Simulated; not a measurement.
CaMg₂Bi₂ (space group P-3m1) relaxed with several functionals (plane waves to 420 eV, scalar-relativistic PAW, no spin-orbit coupling, symmetry kept). The database cell has 29.57 Å³/atom; its temperature or method isn't stated, so the comparison with it is no error of the functional. No moments.

| functional | conventional cell | V (Å³/atom) | against the database cell (%) | gap on mesh (eV) | largest moment (μB) |
| --- | --- | --- | --- | --- | --- |
| PBE | a = 4.790 Å, b = 4.790 Å, c = 7.731 Å, α = 90.00°, β = 90.00°, γ = 120.00° | 30.72 | 3.9 | 0.44 | 0.00 |
| LDA | a = 4.676 Å, b = 4.676 Å, c = 7.495 Å, α = 90.00°, β = 90.00°, γ = 120.00° | 28.39 | -4.0 | 0.63 | 0.00 |
| PBE+D3(BJ) | a = 4.712 Å, b = 4.712 Å, c = 7.580 Å, α = 90.00°, β = 90.00°, γ = 120.00° | 29.16 | -1.4 | 0.64 | 0.00 |

Cost: 3 runs of about 4.5 core-minutes in all, on Arm Neoverse V1 (shared hosts).